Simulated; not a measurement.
## LaBi: levels along high-symmetry lines

```
CELL_PARAMETERS angstrom
0.00000 3.28250 3.28250
3.28250 0.00000 3.28250
3.28250 3.28250 0.00000
ATOMIC_POSITIONS crystal
La 0.00000 0.00000 0.00000
Bi 0.50000 0.50000 0.50000
```

Atom numbers follow the list: La1, Bi2.

The cell comes from COD entry 9008657, which wasn't checked; take it as a given geometry. It differs from other determinations.

No spin–orbit coupling, which matters for the heavy atoms here.

Computed with DFT, r2SCAN, all-electron LAPW, scalar-relativistic.

The runs use a Γ-centred 9×9×9 k mesh, Fermi–Dirac smearing of 0.03 eV, basis error target 0.25 meV/atom, no spin polarisation.

Points in fractions of the reciprocal vectors of this cell: Γ (0, 0, 0), X (0.5, 0, 0.5), U (0.625, 0.25, 0.625), K (0.375, 0.375, 0.75), L (0.5, 0.5, 0.5), W (0.5, 0.25, 0.75). The path joins them by straight lines in the order Γ–X–U–K–Γ–L–W–X; legs that retrace an earlier one aren't tabulated. Energies are in eV from the Fermi level.

(1) Is there a gap?

(2) List the levels between -14 and 2 eV at the symmetry points.

Answers

(1) None at this level of theory (metallic, semimetallic, or a small gap that the functional closes).

(2) 
Γ: -10.89, 0.22 (×3), 1.44 (×3)
X: -10.46, -1.74, -0.37 (×2), -0.07
U: -10.21, -1.99, -1.69, -1.15, 1.20
K: -10.21, -1.99, -1.69, -1.15, 1.20
L: -9.78, -3.42, -1.81 (×2)
W: -10.19, -1.92, -1.55 (×2), 1.90 (×2)

Cost: the run behind this (2 atoms in its input) took 44 s of wall time on one thread (processor not recorded). The program was a development build.
